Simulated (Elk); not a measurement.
# YHg: the cost of one run

Program: Elk 11.2.3 (patched build). Level of theory: DFT PBEsol, all-electron APW+lo, scalar-relativistic unless said. These are calculated values, not measurements.

3 further runs of the same task are left out: 3 set aside as unsound or not needed.

### 1 The structure to begin with

It takes space group Pm-3m (No. 221, cubic). Conventional cell: a = 3.680 Å, b = 3.680 Å, c = 3.680 Å, α = 90.00°, β = 90.00°, γ = 90.00°. Around Y (site symmetry m-3m) lie 8 Hg at 3.19 Å. Hg (site symmetry m-3m) has 8 Y at 3.19 Å as nearest neighbours.

Coordinates:

```xyz
2
Lattice="3.6800 0.0000 0.0000 0.0000 3.6800 0.0000 0.0000 0.0000 3.6800" Properties=species:S:1:pos:R:3 pbc="T T T"
Y     1.8400    1.8400    1.8400
Hg    0.0000    0.0000    0.0000
```

Cartesian axes are those of the input's lattice vectors. The structure goes back to a database entry.

### 2 Reference run, ground state, Elk

File elk.in:

```
tasks
  0

xctype
  22

rgkmax
  7.5

gmaxvr
  14.0

lmaxapw
  9

lmaxo
  7

lmaxi
  2

nrmtscf
  1.5

lradstp
  4

nempty
  5

epspot
  1e-06

epsengy
  0.0001

maxscl
  150

swidth
  0.001

sppath
  './'

avec
  6.95419213862 0.00000000000 0.00000000000
  0.00000000000 6.95419213862 0.00000000000
  0.00000000000 0.00000000000 6.95419213862

atoms
  2
  'Y.in'
  1
  0.500000000000 0.500000000000 0.500000000000   0.000 0.000 0.000
  'Hg.in'
  1
  0.000000000000 0.000000000000 0.000000000000   0.000 0.000 0.000

ngridk
  8 8 8
```

The species files are Elk's own, with muffin-tin radii of Hg 2.8, Y 2.6 bohr.

Started as:

```sh
$ OMP_NUM_THREADS=1 elk
```

What time and memory should one allow on 1 thread of Arm Neoverse V2, shared host?

About 10 s, with a peak of 0.07 GiB.
